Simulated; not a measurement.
# NiO2 (C2/m): notebook, part 2 of 2

### 8 Single point, r2SCAN, collinear spin, ferromagnetic start, 10.97 Å³/atom (volume scaled by 1.06)

input.yaml

```yaml
crystal:
  lattice:
    - [2.4855101772, -1.4346462218, 0.0]
    - [2.4855101772, 1.4346462218, 0.0]
    - [-1.6388464064, 0.0, 4.614059755]
  atoms:
    - { symbol: Ni, position: [0.0, 0.0, 0.0], spin: 1.0 }
    - { symbol: O, position: [0.262, 0.262, 0.769] }
    - { symbol: O, position: [0.738, 0.738, 0.231] }
hamiltonian:
  xc: r2scan
  pseudopotentials: { kind: paw }
magnetization:
  spin_polarized: true
kpoints:
  mp_grid: { grid: [11, 11, 6] }
scf:
  occupations: { method: fermi_dirac, width: 0.05 }
output:
  forces: true
  stress: true
  eigenvalues: true
```

Launch:

```
dft run input.yaml --threads 2 --pin off --max-ram 5632MiB --backend cpu --events-out ev --progress --plain --runs-dir out
```

It took 69 s on 2 threads of Intel Xeon at 2.50GHz (Skylake/Cascade Lake), shared host; peak memory 0.65 GiB.

It converged, with:

* Free energy: -6979.3484 eV
* Pressure: -25.5 GPa
* Largest force: 2.689 eV/Å
* Band gap on the k mesh: 1.08 eV, indirect (least direct gap 1.22 eV)
* Net moment: 0.00 μB per cell
* Absolute moment: 0.00 μB per cell

Caveat: the magnetic or orbital state may not be the lowest; odd divisions of the mesh miss points on the zone boundary, where band edges often lie, so the gap on the mesh can be too wide; the PAW data sets come from PBE, with cores solved anew for the run's functional, which leaves a small shift of forces and pressure; forces of over 1 eV/Å show positions far from the minimum, so gaps and moduli don't describe the material at rest; the starting moments weren't kept.

### 9 Equation of state, r2SCAN, collinear spin, ferromagnetic start

Potentials or basis: built-in PAW.

No new run: the results of the series are fitted here.

Results:

| Property | Result |
| --- | --- |
| Equilibrium volume | 9.37 Å³/atom (rough: see the caveat) |
| Bulk modulus at fixed shape and positions | 233 GPa (rough) |

Energy against volume, from the lowest point:
```tsv
volume (Å³/atom)	energy (meV/atom)
9.727	0.00
9.934	12.93
10.141	30.61
10.348	52.47
10.555	78.02
10.762	106.84
10.969	138.51
```

Caveat: the magnetic or orbital state may not be the lowest; the minimum lies near or beyond the end of the volumes run; the cell was scaled at fixed shape and fractional positions, which overstates the stiffness of a crystal with free parameters, most of all of layers and chains; the PAW data sets were made with another functional, which shifts forces and pressure a little.

### 10 Phonons, PBE, collinear spin, ferromagnetic start

input.yaml

```yaml
crystal:
  lattice:
    - [2.4377, -1.40705, 0.0]
    - [2.4377, 1.40705, 0.0]
    - [-1.6073222799, 0.0, 4.5253057372]
  atoms:
    - { symbol: Ni, position: [0.0, 0.0, 0.0], spin: 1.0 }
    - { symbol: O, position: [0.262, 0.262, 0.769] }
    - { symbol: O, position: [0.738, 0.738, 0.231] }
hamiltonian:
  xc: pbe
  pseudopotentials: { kind: paw }
magnetization:
  spin_polarized: true
kpoints:
  mp_grid: { grid: [10, 10, 6] }
scf:
  occupations: { method: gaussian, width: 0.01 }
phonons:
  method: dfpt
  dielectric: true
  rigid_motions: translations
```

Potentials or basis: built-in PAW.

Launch:

```
dft run input.yaml --threads 2 --pin off --max-ram 5632MiB --backend cpu --events-out ev --progress --plain --runs-dir out
```

What it wrote:

```text
Warning: RAYON_NUM_THREADS=2 ignored (pool sized by the plan → 2); use --threads N
Engine: dft, x86_64-unknown-linux-gnu
Pseudopotentials: kind: paw
Pseudopotential: Ni, paw, valence charge 18, recommended cutoff 420 eV (normal), Ni.paw
Pseudopotential: O, paw, valence charge 6, recommended cutoff 420 eV (normal), O.paw
Functional definition: PBE
  parameter kappa = 0.804
  parameter beta = 0.06672455060314922
  exchange = pbe_x(kappa = kappa, mu = beta*pi^2/3)
  correlation = pbe_c(beta = beta)
Crystal: 3 atoms, lattice volume = 31.043 Å³
Basis set: ecut = 420 eV, 613 PW (Γ), exchange–correlation on 40×40×72 points (8 copies of the dense FFT grid, shifted against one another)
Bands: 20, of which v1, the nominal top of the filled ones, is band 15 counted from 1 (14 counted from 0)
Symmetry: 4 space group operations
Space group: C2/m (ITA 12), of the structure as read, at distance tolerance 3.1e-5 Å
Magnetic group: BNS 12.58 (UNI 65), of the structure as read, at distance tolerance 3.1e-5 Å
k-points: 172 of 600
Non-local potential: Ni, projectors of the file, l = 0: 3, l = 1: 2, l = 2: 3, l = 3: 1
Non-local potential: O, projectors of the file, l = 0: 2, l = 1: 2, l = 2: 1
PAW form: soft (Blöchl's): semilocal exchange-correlation on the pseudo side does not see the compensation charge
PAW one-centre angular grid: Ni, 590 points (default); XC on 64 Gauss nodes
PAW one-centre angular grid: O, 110 points (default); XC on 64 Gauss nodes
Initial density: superposition of atomic densities (chi_scale 0.1, normalization cell, long waves kept (reshape's long-wave potential 0.20 eV rms))
Starting moments: Σ|m| = 1 μB on 1 of 3 sites
Initial wavefunctions: pseudopotential atomic-orbital guess
Functional: x = pbe(κ = 0.804, μ = 0.2195149727645171), c = pbe(β = 0.06672455060314922)
SCF 1 converged in 14 iterations: F = -6971.544341 eV  dr2 = 3.85e-11
Bands: 19, of which v1, the nominal top of the filled ones, is band 15 counted from 1 (14 counted from 0)
k-points: 304 of 600 (irreducible under 1 space group operation, time reversal used)
Initial density: read from a saved state, or passed on in memory by an earlier SCF of this step, an earlier step, the calling program or the single point that the run made first
Stability of the state it starts from, as read at its close in the collinear treatment: not read negative (Ritz values of 1 − χ₀K, real part plus size of imaginary part, from 0.52 to 0.61, by its mixing steps under the symmetry group of the SCF that read it); its run was given moments
iter 1 solved again at ethr=6.59e-8 eV; its pass at ethr=3.10e-3 eV (dr2=1.98e-5 eV) is discarded
SCF iter   1: F=—  HF=-6971.544342 eV  |F-HF|=—  |Δ(HF+E_count)|=         —  Δρ=8.04e-7 (↑8.04e-7 ↓8.04e-7)  dr2=7.73e-10  dr2_m=0.00e0  M=0.000 μB ∫|m|=0.000 μB  β_m=0.30  ethr=6.59e-8  ⟨swp⟩=3.9  Hψ=43744  notcnv=0
eigensolver tolerance schedule: the retry pair's looser diagonalisation over-reported the residual by 25567.04 of it (diagonalisation noise at 1.19 of the residual, at the tolerance the schedule requests for it); recorded, not acted on — ethr = c·dr2/N_el stays at c = 1.0e-1
preconditioner: auto → none  [insulator: Δε(μ)=0.802 eV  Ē_g=12.189 eV  σ=0.010 eV  W_gap=1.00  n_scr=8 (ndim 8)  ℏωp=31.3 eV  f_vac=0.141  D(μ)=0.00/eV (n_scr^D=0)  ε∞_Penn≈7.6]
SCF iter   2: F=—  HF=-6971.544341 eV  |F-HF|=—  |Δ(HF+E_count)|=   5.98e-7  Δρ=4.76e-7 (↑4.76e-7 ↓4.76e-7)  dr2=2.36e-10  dr2_m=0.00e0  M=0.000 μB ∫|m|=0.000 μB  β_m=0.25  ethr=2.58e-12  ⟨swp⟩=3.8  Hψ=14952  notcnv=0
SCF iter   3: F=-6971.544341 eV  HF=-6971.544341 eV  |F-HF|=7.19e-11  |Δ(HF+E_count)|=  5.73e-11  Δρ=2.66e-7 (↑2.66e-7 ↓2.66e-7)  dr2=9.05e-11  dr2_m=0.00e0  M=0.000 μB ∫|m|=0.000 μB  ethr=1.00e-12  ⟨swp⟩=6.4  Hψ=27434  notcnv=0
SCF 2 converged in 3 iterations: F = -6971.544341 eV  dr2 = 9.05e-11
NSCF: frozen V_eff on 3 k-points
DFPT response loops at Γ: preconditioner auto → Resta (q_TF=auto, 2.713 Å⁻¹)  ε∞=8.6 (no band partly filled); β = 1.00, the filter's whole step (`scf.mixing.beta` (0.30) is not read by the response loops at its default; to damp them type it under 1.00, their step now; it binds the ground state too); Broyden in place of MSR1
── the response to a field inside a basis, on 10×10×6 k-points: an SCF that follows is theirs, and a resumed run solves both again ──
Bands: 16, of which v1, the nominal top of the filled ones, is band 15 counted from 1 (14 counted from 0)
k-points: 165 of 600
Initial density: handed on by an earlier stage of this run
Initial wavefunctions: pseudopotential atomic-orbital guess (no wavefunctions were taken with the density)
Eigensolver: Dense (330 Hₖ)
SCF iter   1: F=—  HF=-6971.546634 eV  |F-HF|=—  |Δ(HF+E_count)|=         —  Δρ=3.89e-4 (↑3.89e-4 ↓3.89e-4)  dr2=3.12e-5  dr2_m=3.51e-22  M=0.000 μB ∫|m|=0.000 μB  β_m=0.30  ethr=1.00e-1
preconditioner: auto → none  [insulator: Δε(μ)=0.797 eV  Ē_g=6.747 eV  σ=0.010 eV  W_gap=1.00  n_scr=8 (ndim 8)  ℏωp=31.3 eV  f_vac=0.141  D(μ)=0.00/eV (n_scr^D=0)  ε∞_Penn≈22.5]
SCF iter   2: F=—  HF=-6971.546646 eV  |F-HF|=—  |Δ(HF+E_count)|=   1.16e-5  Δρ=4.54e-4 (↑4.54e-4 ↓4.54e-4)  dr2=1.36e-4  dr2_m=1.76e-22  M=0.000 μB ∫|m|=0.000 μB  β_m=0.54  ethr=1.04e-7
[... 25 lines left out ...]
  E_aug_tail   = 0.005043  (compensation charges beyond the density's cutoff)
  E_ewald      = -2815.570016
  E_smearing   = -0.000000  (= −TS)
  E_closure    = 0.000000  (closes the sum)
  Σ components = -6971.544341   (vs F -6971.544341, Δ=0.00e0)
--- Band table (eV; the first three rows and the last of 608) ---
  k-point 0 ↑: bands = ["-96.6410", "-57.0330", "-57.0012", "-56.9016", "-11.6176", "-9.6472", "1.6890", "2.6787", "2.7581", "5.4335", "5.4753", "6.5506", "6.6186", "6.7399", "6.9510", "9.2208", "9.3378", "14.6933", "18.3252"]
  k-point 1 ↑: bands = ["-96.6410", "-57.0330", "-57.0012", "-56.9016", "-11.5675", "-9.7268", "1.8894", "2.6863", "2.7640", "5.4342", "5.4761", "6.3481", "6.5229", "6.5984", "7.0294", "9.2331", "9.3558", "15.0347", "18.2499"]
  k-point 2 ↑: bands = ["-96.6410", "-57.0330", "-57.0012", "-56.9016", "-11.4536", "-9.8987", "2.3707", "2.7018", "2.7760", "5.4358", "5.4778", "5.6443", "6.4681", "6.5564", "7.0503", "9.2570", "9.3909", "15.8300", "17.9452"]
  k-point 303 ↓: bands = ["-96.6370", "-57.0449", "-57.0438", "-56.8953", "-9.9518", "-9.8064", "1.5462", "3.0039", "3.1285", "3.3872", "5.2896", "5.4582", "5.8253", "5.8980", "6.5349", "8.6401", "9.1947", "19.6626", "20.0910"]
--- Phonons (Γ-DFPT): 6 representative perturbations + reference, on 304 of 600 k-points (Σ response iterations 20) ---
  k mesh reduced under 1 symmetry operation, with k and −k counted as one. Each operation leaves every solved perturbation unchanged. A smaller set is not considered because the run solves the response to a homogeneous field
  ASR residual: 3.717e-4 → 0.000e0 eV/Å²; symmetrization residual: 1.787e-5 eV/Å²
  ASR residual per site (eV/Å²): 2.59e-4 3.72e-4 3.72e-4
  Γ frequencies (cm⁻¹): 0.00 0.00 0.00 388.11 407.82 477.73 497.01 507.93 576.81
  ε∞ (high-frequency dielectric tensor):
       16.672159     0.000000    -0.341447
        0.000000    16.267046     0.000000
       -0.341447     0.000000     6.186840
  ε⁰ (static dielectric tensor: ions relaxed, cell fixed):
       21.156579    -0.000000    -0.398730
       -0.000000    20.185238     0.000000
       -0.398730     0.000000     6.272847
  ε⁰ − ε∞ (ionic part):
        4.484420    -0.000000    -0.057283
       -0.000000     3.918192     0.000000
       -0.057283     0.000000     0.086007
  softest optical mode at Γ: 388.11 cm⁻¹; the repairs (sum rule, projections) moved no ω² at Γ by more than (3.02 cm⁻¹)²
  Born effective charges Z* (e; rows j = field, columns β = displacement):
    site 0:
         3.66226   -0.00000   -0.11846
        -0.00000    3.55592    0.00000
        -0.00531    0.00000    0.60805
    site 1:
        -1.83113    0.00000    0.05923
         0.00000   -1.77796   -0.00000
         0.00266   -0.00000   -0.30403
    site 2:
        -1.83113    0.00000    0.05923
         0.00000   -1.77796   -0.00000
         0.00266   -0.00000   -0.30403
  Z* charge neutrality: 2.958e-3 e pre-enforcement
  solved inside a basis spanned on kpoints, on 10×10×6 k-points, its susceptibility summed on 16×16×10: ε∞ is read to err by 5.4e-2, Z* by 2.3e-2 e (field_mesh: kpoints solves on kpoints); Z* is corrected for what the basis lacks
  optical modes at Γ without the LO–TO term, one row a degenerate level:
      ω (cm⁻¹)  modes    IR ((D/Å)²/amu)
        388.11      1             0.0000
        407.82      1             0.0000
        477.73      1            14.7709
        497.01      1            14.0871
        507.93      1             0.0000
        576.81      1             0.5989
  optical modes at Γ + LO–TO along q̂ = [1.0000, 0.0000, 0.0000]:
      ω (cm⁻¹)  modes    IR ((D/Å)²/amu)
        388.11      1             0.0000
        407.82      1             0.0000
        497.01      1            14.0871
        507.93      1             0.0000
        536.63      1            13.9472
        578.45      1             1.4226
  optical modes at Γ + LO–TO along q̂ = [0.0000, 1.0000, 0.0000]:
      ω (cm⁻¹)  modes    IR ((D/Å)²/amu)
        388.11      1             0.0000
        407.82      1             0.0000
        477.73      1            14.7709
        507.93      1             0.0000
        553.64      1            14.0871
        576.81      1             0.5989
  optical modes at Γ + LO–TO along q̂ = [0.0000, 0.0000, 1.0000]:
      ω (cm⁻¹)  modes    IR ((D/Å)²/amu)
        388.11      1             0.0000
        407.82      1             0.0000
        477.84      1            14.7915
        497.01      1            14.0871
        507.93      1             0.0000
        580.67      1             0.5783
```

Wall time 9 min (2 threads of Intel Xeon at 2.50GHz (Skylake/Cascade Lake), shared host); peak memory 2.1 GiB.

What came out:

| Property | Result |
| --- | --- |
| Free energy | -6971.5443 eV |
| Band gap on the k mesh | 0.80 eV, indirect (least direct gap 0.96 eV) |
| Net moment | 0.00 μB per cell |
| Absolute moment | 0.00 μB per cell |
| Electronic dielectric tensor (diagonal) | 16.67, 16.27, 6.19 |
| Born charges (mean of the diagonal) | Ni +2.61; O -1.30 e |
| Highest phonon frequency at Γ, LO-TO splitting left out | 577 cm⁻¹ |
| Static dielectric tensor (diagonal) | 21.16, 20.19, 6.27 |

Levels at points of the mesh, in eV from the valence-band top:
Spin up:
| k point | band 11 | band 12 | band 13 | band 14 | band 15 | band 16 | band 17 | band 18 | band 19 |
| --- | --- | --- | --- | --- | --- | --- | --- | --- | --- |
| (0.00, 0.00, 0.00) | -1.86 | -0.79 | -0.72 | -0.60 | -0.39 | 1.88 | 2.00 | 7.36 | 10.99 |
| (0.00, 0.00, -0.50) | -1.90 | -1.86 | -0.90 | -0.80 | -0.29 | 1.93 | 2.07 | 9.07 | 10.26 |
| (0.00, -0.50, 0.00) | -2.09 | -2.00 | -1.55 | -1.44 | -0.83 | 1.37 | 1.77 | 12.31 | 12.81 |
| (0.00, -0.50, -0.50) | -2.21 | -1.68 | -1.64 | -1.44 | -0.93 | 1.76 | 1.92 | 11.38 | 11.97 |
| (-0.50, 0.00, 0.00) | -2.09 | -2.00 | -1.55 | -1.44 | -0.83 | 1.37 | 1.77 | 12.31 | 12.81 |
| (-0.50, 0.00, -0.50) | -2.21 | -1.68 | -1.64 | -1.44 | -0.93 | 1.76 | 1.92 | 11.38 | 11.97 |
| (-0.50, -0.50, 0.00) | -2.23 | -1.62 | -1.60 | -1.44 | -0.90 | 1.73 | 2.02 | 11.32 | 11.98 |
| (-0.50, -0.50, -0.50) | -2.05 | -1.88 | -1.51 | -1.44 | -0.80 | 1.30 | 1.86 | 12.33 | 12.75 |
Spin down:
```csv
k point,band 12,band 13,band 14,band 15,band 16,band 17,band 18,band 19
"(0.00, 0.00, 0.00)",-0.79,-0.72,-0.60,-0.39,1.88,2.00,7.36,10.99
"(0.00, 0.00, -0.50)",-1.86,-0.90,-0.80,-0.29,1.93,2.07,9.07,10.26
"(0.00, -0.50, 0.00)",-2.00,-1.55,-1.44,-0.83,1.37,1.77,12.31,12.81
"(0.00, -0.50, -0.50)",-1.68,-1.64,-1.44,-0.93,1.76,1.92,11.38,11.97
"(-0.50, 0.00, 0.00)",-2.00,-1.55,-1.44,-0.83,1.37,1.77,12.31,12.81
"(-0.50, 0.00, -0.50)",-1.68,-1.64,-1.44,-0.93,1.76,1.92,11.38,11.97
"(-0.50, -0.50, 0.00)",-1.62,-1.60,-1.44,-0.90,1.73,2.02,11.32,11.98
"(-0.50, -0.50, -0.50)",-1.88,-1.51,-1.44,-0.80,1.30,1.86,12.33,12.75
```

Phonon frequencies in cm⁻¹ (negative: imaginary):
| q point | frequencies |
| --- | --- |
| (0.000, 0.000, 0.000) | 0 0 0 388 408 478 497 508 577 |

Electronic dielectric tensor:
```
16.67  0.00 -0.34
 0.00 16.27  0.00
-0.34  0.00  6.19
```

Born effective charge tensors (e):
atom 1, Ni
```
 3.66  0.00 -0.12
 0.00  3.56  0.00
-0.01  0.00  0.61
```
atom 2, O
```
-1.83  0.00  0.06
 0.00 -1.78  0.00
 0.00  0.00 -0.30
```
atom 3, O
```
-1.83  0.00  0.06
 0.00 -1.78  0.00
 0.00  0.00 -0.30
```

Static dielectric tensor, electrons and zone-centre modes:
```
21.16  0.00 -0.40
 0.00 20.19  0.00
-0.40  0.00  6.27
```

A k mesh can miss the band edges. Expect the measured gap to be larger: semilocal functionals such as PBE lack the derivative discontinuity.
